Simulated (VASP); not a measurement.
# MgF2 (P4_2/mnm) in VASP: relaxation of cell and atoms with LDA

Aim: the relaxation of cell and atoms of MgF2 with LDA.

Everything below comes from runs of VASP 6.6.1. Logs are shortened: lines on timing, memory, paths and dates and some standing lists are left out, and cuts for length are marked.

## Step 1: The cell of the first run

Symmetry: P4_2/mnm, No. 136, tetragonal system. Conventional cell: a = 4.625 Å, b = 4.625 Å, c = 3.052 Å, α = 90.00°, β = 90.00°, γ = 90.00°. F (site symmetry m2m) has 3 Mg at 1.98 to 2.00 Å and 1 F at 2.58 Å within 2.6 Å. Mg (site symmetry mmm) has 6 F at 1.98 to 2.00 Å within 2.6 Å.

## Step 2: Relaxation of cell and atoms, LDA

File INCAR:

```
ALGO = Normal ; EDIFF = 1E-7
EDIFFG = -0.005 ; ENCUT = 600
GGA = CA ; IBRION = 2
ISIF = 3 ; ISMEAR = 0
LASPH = T ; LCHARG = F
LREAL = F ; LWAVE = F
NELM = 100 ; NSW = 100
PREC = Accurate ; SIGMA = 0.02
```

File KPOINTS:

```
k-points
0
Gamma
  6 6 8
```

File POSCAR:

```
MgF2
1.0
    4.6250000000      0.0000000000      0.0000000000
    0.0000000000      4.6250000000      0.0000000000
    0.0000000000      0.0000000000      3.0520000000
F Mg
4 2
Direct
    0.3030000000      0.3030000000      0.0000000000
    0.1970000000      0.8030000000      0.5000000000
    0.6970000000      0.6970000000      0.0000000000
    0.8030000000      0.1970000000      0.5000000000
    0.0000000000      0.0000000000      0.0000000000
    0.5000000000      0.5000000000      0.5000000000
```

Potentials or basis: VASP PAW LDA potentials, release 64 (F, Mg).

On the command line:

```
> cat potpaw_LDA.64/F/POTCAR potpaw_LDA.64/Mg/POTCAR > POTCAR
> mpirun -np 1 vasp_std > vasp.out
```

OUTCAR:

```text
EDIFF = 1E-7
   EDIFFG = -0.005
   ENCUT = 600
   GGA = CA
   IBRION = 2
   ISIF = 3
   ISMEAR = 0
   LASPH = T
   LREAL = F
   NELM = 100
   NSW = 100
   PREC = Accurate

 ion  position               nearest neighbor table
   1  0.303  0.303  0.000-   5 1.98   6 2.00   6 2.00
   2  0.197  0.803  0.500-   6 1.98   5 2.00   5 2.00
   3  0.697  0.697  0.000-   5 1.98   6 2.00   6 2.00
   4  0.803  0.197  0.500-   6 1.98   5 2.00   5 2.00
   5  0.000  0.000  0.000-   1 1.98   3 1.98   2 2.00   4 2.00   2 2.00   4 2.00   6 3.61   6 3.61
                             6 3.61   6 3.61   6 3.61   6 3.61   6 3.61   6 3.61
   6  0.500  0.500  0.500-   2 1.98   4 1.98   3 2.00   1 2.00   1 2.00   3 2.00   5 3.61   5 3.61
                             5 3.61   5 3.61   5 3.61   5 3.61   5 3.61   5 3.61

  LATTYP: Found a simple tetragonal cell.
 ALAT       =     4.6250000000
 C/A-ratio  =     0.6598918919

  Lattice vectors:

 A1 = (   4.6250000000,   0.0000000000,   0.0000000000)
 A2 = (   0.0000000000,   4.6250000000,   0.0000000000)
 A3 = (   0.0000000000,   0.0000000000,   3.0520000000)

Analysis of symmetry for initial positions (statically):
=====================================================================
 Subroutine PRICEL returns:
 Original cell was already a primitive cell.

 Routine SETGRP: Setting up the symmetry group for a
 simple tetragonal supercell.

 Subroutine GETGRP returns: Found 16 space group operations
 (whereof  8 operations were pure point group operations)
 out of a pool of 16 trial point group operations.

The static configuration has the point symmetry D_2h.
 The point group associated with its full space group is D_4h.

Analysis of symmetry for dynamics (positions and initial velocities):
=====================================================================
 Subroutine PRICEL returns:
 Original cell was already a primitive cell.

 Routine SETGRP: Setting up the symmetry group for a
 simple tetragonal supercell.

 Subroutine GETGRP returns: Found 16 space group operations
 (whereof  8 operations were pure point group operations)
 out of a pool of 16 trial point group operations.

The dynamic configuration has the point symmetry D_2h.
 The point group associated with its full space group is D_4h.

 Subroutine INISYM returns: Found 16 space group operations
 (whereof  8 operations are pure point group operations),
 and found     1 'primitive' translations

----------------------------------------------------------------------------------------

                                     Primitive cell

  volume of cell :      65.2842

  direct lattice vectors                    reciprocal lattice vectors
     4.625000000  0.000000000  0.000000000     0.216216216  0.000000000  0.000000000
     0.000000000  4.625000000  0.000000000     0.000000000  0.216216216  0.000000000
     0.000000000  0.000000000  3.052000000     0.000000000  0.000000000  0.327653997

  length of vectors
     4.625000000  4.625000000  3.052000000     0.216216216  0.216216216  0.327653997

  position of ions in fractional coordinates (direct lattice)
     0.303000000  0.303000000  0.000000000
     0.197000000  0.803000000  0.500000000
     0.697000000  0.697000000  0.000000000
     0.803000000  0.197000000  0.500000000
     0.000000000  0.000000000  0.000000000
     0.500000000  0.500000000  0.500000000

  ion indices of the primitive-cell ions
   primitive index   ion index
                 1           1
                 2           2
                 3           3
                 4           4
                 5           5
                 6           6

----------------------------------------------------------------------------------------

 KPOINTS: k-points

Automatic generation of k-mesh.
 Grid dimensions read from file:
 generate k-points for:    6    6    8

 Generating k-lattice:

  Cartesian coordinates                     Fractional coordinates (reciprocal lattice)
     0.036036036  0.000000000  0.000000000     0.166666667  0.000000000  0.000000000
     0.000000000  0.036036036  0.000000000     0.000000000  0.166666667  0.000000000
     0.000000000  0.000000000  0.040956750     0.000000000  0.000000000  0.125000000

  Length of vectors
     0.036036036  0.036036036  0.040956750

  Shift w.r.t. Gamma in fractional coordinates (k-lattice)
     0.000000000  0.000000000  0.000000000

 Subroutine IBZKPT returns following result:
 ===========================================

 Found     50 irreducible k-points:

 Following reciprocal coordinates:
            Coordinates               Weight
  0.000000  0.000000  0.000000      1.000000
  0.166667  0.000000  0.000000      4.000000
  0.333333  0.000000  0.000000      4.000000
  0.500000  0.000000  0.000000      2.000000
  0.166667  0.166667  0.000000      4.000000
  0.333333  0.166667  0.000000      8.000000
[... 16 lines left out ...]
  0.333333  0.000000  0.250000      8.000000
  0.500000  0.000000  0.250000      4.000000
 [... further k-points ...]
   k-points           NKPTS =     50   k-points in BZ     NKDIM =     50   number of bands    NBANDS=     20
   number of dos      NEDOS =    301   number of ions     NIONS =      6
   total plane-waves  NPLWV =  38400
   dimension x,y,z NGX =    40 NGY =   40 NGZ =   24
   dimension x,y,z NGXF=    80 NGYF=   80 NGZF=   48
   ions per type =               4   2
   NGX,Y,Z   is equivalent  to a cutoff of  14.38, 14.38, 13.07 a.u.
   NGXF,Y,Z  is equivalent  to a cutoff of  28.76, 28.76, 26.15 a.u.
 SYSTEM =  unknown system
   PREC   = accura    normal or accurate (medium, high low for compatibility)
   ISTART =      0    job   : 0-new  1-cont  2-samecut
   ICHARG =      2    charge: 1-file 2-atom 10-const
   ISPIN  =      1    spin polarized calculation?
   LNONCOLLINEAR =      F non collinear calculations
   LSORBIT =      F    spin-orbit coupling
   LASPH  =      T    aspherical Exc in radial PAW
   ENCUT  =  600.0 eV  44.10 Ry    6.64 a.u.   9.24  9.24  6.10*2*pi/ulx,y,z
   NELM   =    100;   NELMIN=  2; NELMDL= -5     # of ELM steps
   EDIFF  = 0.1E-06   stopping-criterion for ELM
   LREAL  =      F    real-space projection
   EDIFFG = -.5E-02   stopping-criterion for IOM
   NSW    =    100    number of steps for IOM
   IBRION =      2    ionic relax: 0-MD 1-quasi-New 2-CG
   NFREE  =      1    steps in history (QN), initial steepest desc. (CG)
   ISIF   =      3    stress and relaxation
   ISYM   =      2    0-nonsym 1-usesym 2-fastsym
   POTIM  = 0.5000    time-step for ionic-motion
   TEBEG  =    0.0;   TEEND  =   0.0 temperature during run
   PSTRESS=    0.0 pullay stress
   NELECT =      32.0000    total number of electrons
   NUPDOWN=      -1.0000    fix difference up-down
   EMIN   =  10.00;   EMAX   =-10.00  energy-range for DOS
   EFERMI =   0.00;   METHOD = LEGACY
   ISMEAR =     0;   SIGMA  =   0.02  broadening in eV -4-tet -1-fermi 0-gaus
   EFERMI_NEDOS =   21; number of points for ismear=-14 and -15
   IALGO  =     38    algorithm
   IMIX   =      4    mixing-type and parameters
     AMIX     =   0.40;   BMIX     =  1.00
     AMIX_MAG =   1.60;   BMIX_MAG =  1.00
  volume/ion in A,a.u.               =      10.88        73.43
  Fermi-wavevector in a.u.,A,eV,Ry     =   1.290790  2.439239 22.669184  1.666138
  Thomas-Fermi vector in A             =   2.422600
   LORBIT       =      0    0 simple, 1 ext, 2 COOP (PROOUT), +10 PAW based schemes
   GGA     = CA    functional components
   LHFCALC =     F    Hartree Fock is set to
   AEXX    =    0.0000 exact exchange contribution
   IVDW    =     0    specifies the selected vdW correction
   LEPSILON=     F    determine dielectric tensor
   LRPA    =     F    only Hartree local field effects (RPA)
 conjugate gradient relaxation of ions
 non-spin polarized calculation
 Gauss-broadening in eV      SIGMA  =   0.02
  energy-cutoff  :      600.00
  volume of cell :       65.28
 maximum number of plane-waves:      2200
 NGX is ok and might be reduce to    40
   NGX = 19   NGY = 19   NGZ = 13

--------------------------------------- Ionic step        1  -------------------------------------------

 number of electron      32.0000023 magnetization

 Free energy of the ion-electron system (eV)
  ---------------------------------------------------
  ext. energy  EPLUGINS =         0.00000000
  ---------------------------------------------------
  free energy    TOTEN  =       -35.02614967 eV

  energy without entropy =      -35.02614967  energy(sigma->0) =      -35.02614967

------------------------ aborting loop because EDIFF is reached ----------------------------------------

  FORCE on cell =-STRESS in cart. coord.  units (eV):
  Direction    XX          YY          ZZ          XY          YZ          ZX
  --------------------------------------------------------------------------------------
  -------------------------------------------------------------------------------------
  Total       -2.6132175     -2.6132175     -2.6754205      0.0000000      0.0000000      0.0000000
  in kB      -64.1324946    -64.1324946    -65.6590562      0.0000000      0.0000000      0.0000000
  external PRESSURE =     -64.6413485 kB  Pullay stress =       0.0000000 kB
[... 225 lines left out ...]
  energy  without entropy=      -35.1092167769  energy(sigma->0) =      -35.10921678

--------------------------------------- Ionic step        7  -------------------------------------------

 number of electron      31.9999999 magnetization

 Free energy of the ion-electron system (eV)
  ---------------------------------------------------
  ext. energy  EPLUGINS =         0.00000000
  ---------------------------------------------------
  free energy    TOTEN  =       -35.10923636 eV

  energy without entropy =      -35.10923636  energy(sigma->0) =      -35.10923636

 E-fermi :  -1.0305     XC(G=0): -10.7760

 val. band max:       -1.1963044316   @ k =   0.0000   0.0000   0.0000
 cond. band min:       5.9914687319   @ k =   0.0000   0.0000   0.0000
 fundamental gap:      7.1877731635
 Fermi energy:        -1.0305432222

 k-point     1 :       0.0000    0.0000    0.0000
  band No.  band energies     occupation
      1     -21.8254      2.00000
      2     -20.8364      2.00000
      3     -20.8364      2.00000
      4     -20.7217      2.00000
      5      -5.6210      2.00000
      6      -4.0553      2.00000
[... 12 lines left out ...]
     19      11.0364      0.00000
[... 513 lines left out ...]
      4     -20.7421      2.00000
      5      -4.5673      2.00000
      6      -4.5673      2.00000
[... 12 lines left out ...]
     19      13.3893      0.00000
     20      13.3893      0.00000

 [... further k-points ...]

------------------------ aborting loop because EDIFF is reached ----------------------------------------

  FORCE on cell =-STRESS in cart. coord.  units (eV):
  Direction    XX          YY          ZZ          XY          YZ          ZX
  --------------------------------------------------------------------------------------
  -------------------------------------------------------------------------------------
  Total       -0.0129831     -0.0129831      0.0202504      0.0000000      0.0000000      0.0000000
  in kB       -0.3389215     -0.3389215      0.5286317      0.0000000      0.0000000      0.0000000
  external PRESSURE =      -0.0497371 kB  Pullay stress =       0.0000000 kB
[... 21 lines left out ...]
  FREE ENERGIE OF THE ION-ELECTRON SYSTEM (eV)
  ---------------------------------------------------
  free  energy   TOTEN  =       -35.1092363642 eV

  energy  without entropy=      -35.1092363642  energy(sigma->0) =      -35.10923636

 reached required accuracy - stopping structural energy minimisation
```

Wall time 2.4 min (1 thread of AMD EPYC 7R13 (Zen 3), shared host); peak memory 0.18 GiB.

What came out:

```yaml
Free_energy: -35.1092 eV
Relaxed_volume: 10.23 Å³/atom
Relaxed_cell: a = 4.524 Å, b = 4.524 Å, c = 2.999 Å, α = 90.00°, β = 90.00°, γ = 90.00°
Space_group_after_relaxing_to_0.1_Å: P4_2/mnm (No. 136)
Energy_gained_by_relaxing: 13.8 meV/atom
Ionic_steps: 7
Pressure_after_relaxing: 0.0 GPa
Largest_force_after_relaxing: 0.003 eV/Å
Band_gap_on_the_k_mesh: 7.19 eV
```

Forces in eV/Å, atoms in the order of the input:
```
F    0.002  0.002  0.000
F   -0.002  0.002  0.000
F   -0.002 -0.002  0.000
F    0.002 -0.002  0.000
Mg   0.000  0.000  0.000
Mg   0.000  0.000  0.000
```

The path:
| step | energy change (eV) | largest force (eV/Å) | pressure (GPa) | volume (Å³) |
| --- | --- | --- | --- | --- |
| 1 | 0.0000 | 0.0447 | -6.46 | 65.28 |
| 2 | -0.0813 | 0.0863 | 0.43 | 61.22 |
| 3 | -0.0816 | 0.0776 | -0.03 | 61.45 |
| 4 | -0.0829 | 0.0192 | 0.00 | 61.39 |
| 5 | -0.0831 | 0.0074 | 0.03 | 61.36 |
| 6 | -0.0831 | 0.0055 | 0.02 | 61.36 |
| 7 | -0.0831 | 0.0032 | 0.00 | 61.37 |

Final structure:
```cif
data_structure
_symmetry_space_group_name_H-M 'P 1'
_symmetry_Int_Tables_number 1
_cell_length_a 4.5240
_cell_length_b 4.5240
_cell_length_c 2.9987
_cell_angle_alpha 90.000
_cell_angle_beta 90.000
_cell_angle_gamma 90.000
_cell_volume 61.37
loop_
_atom_site_label
_atom_site_type_symbol
_atom_site_fract_x
_atom_site_fract_y
_atom_site_fract_z
_atom_site_occupancy
F1 F 0.30255 0.30255 0.00000 1
F2 F 0.19745 0.80255 0.50000 1
F3 F 0.69745 0.69745 0.00000 1
F4 F 0.80255 0.19745 0.50000 1
Mg1 Mg 0.00000 0.00000 0.00000 1
Mg2 Mg 0.50000 0.50000 0.50000 1
```
